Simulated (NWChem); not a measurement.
# HF/def2-SVP run of C4H6 (SMILES C=C1CC1)

Wanted: energy and gradient of C4H6. 

The results are computed with NWChem 7.3.0.

1 further run of the same task is left out (set aside as unsound or not needed).

### Step 1. The system as given

C4H6 has 10 atoms, charge 0, and is taken as a singlet. SMILES: `C=C1CC1`. The shape is that of a PBE0-D4/def2-TZVP optimisation.

Bond lengths: C1–C2 1.314 Å, C2–C3 1.458 Å, C2–C4 1.458 Å, C3–C4 1.528 Å, C1–H5 1.085 Å, C1–H6 1.085 Å, C3–H7 1.085 Å, C3–H8 1.085 Å, C4–H9 1.085 Å, C4–H10 1.085 Å. Some angles: C1–C2–C3 148.4°, C1–C2–C4 148.4°, C3–C2–C4 63.2°, C2–C3–C4 58.4°, C2–C4–C3 58.4°, C2–C1–H5 121.2°, C2–C1–H6 121.2°, C2–C3–H7 118.7°, C2–C3–H8 118.7°, C4–C3–H7 117.7°.

### Step 2. Energy and gradient at HF/def2-SVP

nw.nw

```
echo
start nw
memory 2200 mb

geometry noautosym nocenter noautoz
C     -1.246550     0.749310    -0.827290
C     -0.267200     0.160900    -0.177320
C      0.559730    -1.024530     0.014480
C      0.756050     0.233700     0.858730
H     -1.784520     0.237140    -1.617880
H     -1.546990     1.765000    -0.593050
H      0.122140    -1.892780     0.496620
H      1.316520    -1.257730    -0.727620
H      1.642590     0.831980     0.674530
H      0.448240     0.197000     1.898790
end

basis spherical bse
C library def2-SVP
H library def2-SVP
end

scf
singlet
rhf
thresh 1e-08
maxiter 80
end

task scf gradient
```

The run is started by

```sh
$ nwchem nw.nw > nw.out
```

What values should one expect? Wanted: total energy; dipole moment; HOMO energy; LUMO energy; HOMO–LUMO gap; largest force on an atom.

**Answer.** As computed:

Level: HF/def2-SVP.

| quantity | value |
| --- | --- |
| total energy | -154.77785 Eh |
| dipole moment | 0.37 D |
| HOMO energy | -9.91 eV |
| LUMO energy | 4.23 eV |
| HOMO–LUMO gap | 14.14 eV |
| largest force on an atom | 0.368 eV/Å |

Mulliken charges run from -0.14 on C2 to +0.07 on H7. The largest force is 0.37 eV/Å: the shape isn't a stationary point for this species at this level. Experiment gives 0.40 D for the dipole moment (NIST CCCBDB), so the computed value is 0.03 D (7 %) too low.

**Sources of the measured values.**

From NIST CCCBDB, for the gas: dipole moment 0.4 D.

Run time: the NWChem run behind this (10 atoms in its input) needed 7.2 s on one thread of Intel Xeon 6975P-C (Granite Rapids). The host was shared with other jobs, which can slow a run.
